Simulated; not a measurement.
**Bands of RbO**

```
Rb O
1.0
    -2.10050    2.99150    3.53750
     2.10050   -2.99150    3.53750
     2.10050    2.99150   -3.53750
Rb O
2 2
Direct
  0.25000 0.25000 0.00000
  0.75000 0.75000 0.00000
  0.62500 0.00000 0.62500
  0.37500 0.00000 0.37500
```

Atoms are numbered in the order listed.

Conventional cell: a = 4.201 Å, b = 5.983 Å, c = 7.075 Å, α = 90.00°, β = 90.00°, γ = 90.00°. Rb (atom 1) is surrounded by 6 O at 2.85 to 2.86 Å. O (atom 3) is surrounded by 1 O at 1.50 Å.

The cell is COD entry 9008990, as deposited and not checked against the literature; nothing was relaxed. Its inner coordinates are ideal values, not refined ones.

Level of theory: DFT, PBE, all-electron LAPW, scalar-relativistic.

The runs use a Γ-centred 5×7×7 k mesh, Fermi–Dirac smearing of 0.01 eV, basis error target 1 meV/atom, no spin polarisation; this mesh doesn't keep the crystal's whole symmetry, which leaves small spurious terms.

Points in fractions of the reciprocal vectors of this cell: Γ (0, 0, 0), X (0.5, 0.5, -0.5), F2 (0.338, 0.662, -0.338), Σ0 (-0.338, 0.338, 0.338), Y0 (0.429, -0.429, 0.429), U0 (0.571, 0.429, -0.429). The path joins them by straight lines in the order Γ–X–F2–Σ0–Γ–Y0–U0–X–Γ; legs that retrace an earlier one aren't tabulated. Energies are in eV from the top of the valence band.

(1) Metal or insulator at this level of theory?

(2) Tabulate bands 32 to 38, counted from the lowest band of the run, along the path.

## Answers

(1) An insulator or semiconductor: gap 1.78 eV, indirect from Γ to the line Γ–Y0 (0.429, -0.429, 0.429).

(2) 
| k (1/Å) | point | band 32 | band 33 | band 34 | band 35 | band 36 | band 37 | band 38 |
| --- | --- | --- | --- | --- | --- | --- | --- | --- |
| 0.00 | Γ | -3.86 | -3.84 | -0.51 | 0.00 | 1.89 | 3.12 | 4.36 |
| 0.22 |  | -3.89 | -3.81 | -0.47 | -0.06 | 2.18 | 3.29 | 4.33 |
| 0.44 |  | -3.98 | -3.69 | -0.36 | -0.20 | 2.84 | 3.66 | 3.88 |
| 0.67 |  | -4.07 | -3.59 | -0.32 | -0.25 | 2.91 | 3.92 | 4.10 |
| 0.89 | X | -4.10 | -3.56 | -0.37 | -0.20 | 2.73 | 3.99 | 4.50 |
| 1.01 |  | -4.07 | -3.56 | -0.37 | -0.22 | 2.78 | 3.99 | 4.54 |
| 1.13 |  | -3.98 | -3.57 | -0.38 | -0.27 | 2.90 | 4.00 | 4.68 |
| 1.25 |  | -3.86 | -3.59 | -0.39 | -0.34 | 3.02 | 4.00 | 4.94 |
| 1.37 | F2 | -3.75 | -3.61 | -0.43 | -0.39 | 3.10 | 4.00 | 5.30 |
| 1.63 |  | -3.67 | -3.63 | -0.53 | -0.35 | 3.18 | 3.97 | 5.71 |
| 1.89 |  | -3.68 | -3.61 | -0.57 | -0.32 | 3.27 | 3.94 | 5.92 |
| 2.15 |  | -3.67 | -3.63 | -0.53 | -0.35 | 3.18 | 3.97 | 5.71 |
| 2.41 | Σ0 | -3.75 | -3.61 | -0.43 | -0.39 | 3.10 | 4.00 | 5.30 |
| 2.66 |  | -3.69 | -3.60 | -0.57 | -0.33 | 3.20 | 3.92 | 5.42 |
| 2.91 |  | -3.80 | -3.62 | -0.62 | -0.20 | 3.06 | 3.67 | 5.06 |
| 3.16 |  | -3.86 | -3.76 | -0.56 | -0.06 | 2.31 | 3.31 | 4.58 |
| 3.42 | Γ | -3.86 | -3.84 | -0.51 | 0.00 | 1.89 | 3.12 | 4.36 |
| 3.64 |  | -3.83 | -3.82 | -0.47 | -0.09 | 1.78 | 3.69 | 4.56 |
| 3.87 |  | -3.81 | -3.75 | -0.36 | -0.29 | 1.96 | 4.17 | 5.21 |
| 4.09 |  | -3.90 | -3.65 | -0.41 | -0.27 | 2.47 | 3.71 | 5.38 |
| 4.32 | Y0 | -4.06 | -3.57 | -0.39 | -0.21 | 2.74 | 3.79 | 4.66 |
| 4.61 |  | -3.92 | -3.65 | -0.39 | -0.28 | 2.68 | 3.86 | 4.82 |
| 4.90 |  | -3.85 | -3.70 | -0.36 | -0.33 | 2.53 | 4.58 | 4.74 |
| 5.19 |  | -3.92 | -3.65 | -0.39 | -0.28 | 2.68 | 3.86 | 4.82 |
| 5.48 | U0 | -4.06 | -3.57 | -0.39 | -0.21 | 2.74 | 3.79 | 4.66 |
| 5.52 |  | -4.08 | -3.57 | -0.38 | -0.21 | 2.74 | 3.86 | 4.59 |
| 5.56 |  | -4.09 | -3.56 | -0.37 | -0.21 | 2.74 | 3.93 | 4.54 |
| 5.59 |  | -4.10 | -3.56 | -0.37 | -0.20 | 2.73 | 3.97 | 4.51 |
| 5.63 | X | -4.10 | -3.56 | -0.37 | -0.20 | 2.73 | 3.99 | 4.50 |

Timing: the run behind this (4 atoms in its input) took 4.5 min on one thread (processor not recorded). The program was a development build.
